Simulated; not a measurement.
## Two states of EuIn2Au

```yaml
crystal:
  lattice:
    - [2.37545, 5.61005, 0.00000]
    - [2.37545, -5.61005, 0.00000]
    - [0.00000, 0.00000, -7.64753]
  atoms:
    - { symbol: In, position: [0.36364, 0.63636, 0.94763] }
    - { symbol: In, position: [0.63636, 0.36364, 0.44763] }
    - { symbol: In, position: [0.63636, 0.36364, 0.05237] }
    - { symbol: In, position: [0.36364, 0.63636, 0.55237] }
    - { symbol: Au, position: [0.78946, 0.21054, 0.75000] }
    - { symbol: Au, position: [0.21054, 0.78946, 0.25000] }
    - { symbol: Eu, position: [0.07593, 0.92407, 0.75000] }
    - { symbol: Eu, position: [0.92407, 0.07593, 0.25000] }
```

The numbers come from plane-wave PAW DFT: PBE, 420 eV, 5×5×3 Γ-centred k points, fermi-dirac occupations (width 0.1 eV). Nothing was relaxed.

State A: Eu7 up, Eu8 down (collinear spin). State B: Eu7 up, Eu8 up (collinear spin).

Task: Which state is lower, and how do they differ?

Result: State B is lower by 2.5 meV an atom at zero smearing. So small a gap isn't resolved on this mesh where a state is a metal.

```
state  free energy (meV/atom)  largest moment in a small sphere (μB)  net moment (μB/cell)  gap on mesh (eV)  pressure (GPa)  largest force (eV/Å)
    A                     2.0                                   6.77                  0.00             metal            -0.5                  0.16
    B                     0.0                                   6.78                 14.02             metal            -0.5                  0.15
```

Origin: a database entry at a rescaled volume. Caveats: f shells without a U or exact exchange are poorly placed.

Cost: of two timed runs behind this (inputs of 8 atoms), the shorter took 3.1 min of wall time and the longer 3.9 min, on one thread (processor not recorded). The program was a development build.
